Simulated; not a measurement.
HgSe, DFT, PBEsol, all-electron LAPW, scalar-relativistic, run on 1 thread of Arm Neoverse V2 on a shared host.

The cell comes from COD entry 1538962, which wasn't checked; take it as a given geometry. The listed cell was then made from it by scaling, straining or moving an atom.

Command: `dft run input.yaml --threads 1 --pin off --max-ram 3072MiB --backend cpu --events-out ev --progress --plain --runs-dir out`

```yaml
crystal:
  lattice:
    - [0.0, 3.036, 2.94492]
    - [3.036, 0.0, 2.94492]
    - [3.036, 3.036, 0.0]
  atoms:
    - { symbol: Hg, position: [0.0, 0.0, 0.0] }
    - { symbol: Se, position: [0.75, 0.75, 0.75] }
kpoints:
  mp_grid: { grid: [8, 8, 8] }
  band_path:
    path:
      - [0.0, 0.0, 0.0]
      - [0.0, 0.5, 0.5]
      - [0.25, 0.75, 0.5]
      - [0.0, 0.5, 0.0]
      - [0.0, 0.0, 0.0]
      - [0.5, 0.5, 0.0]
      - [0.3828515251, 0.6171484749, 0.0]
      - [-0.3828515251, 0.3828515251, 0.0]
      - [0.0, 0.0, 0.0]
    npoints: 5
scf:
  occupations: { method: fermi_dirac, width: 0.01 }
hamiltonian:
  xc: pbesol
  pseudopotentials: { kind: all_electron, lapw: { basis_error: 0.0005 } }
output:
  forces: true
  stress: true
  eigenvalues: true
```

Task: How large is the problem that the program sets up?

Result: 59 irreducible k-points, 653 plane waves at Γ, 41 bands.

Task: Estimate the wall time and the peak memory.

Result: 61 s of wall time for 7 SCF iterations, with a peak of 0.44 GiB. Times on shared machines scatter by tens of per cent.
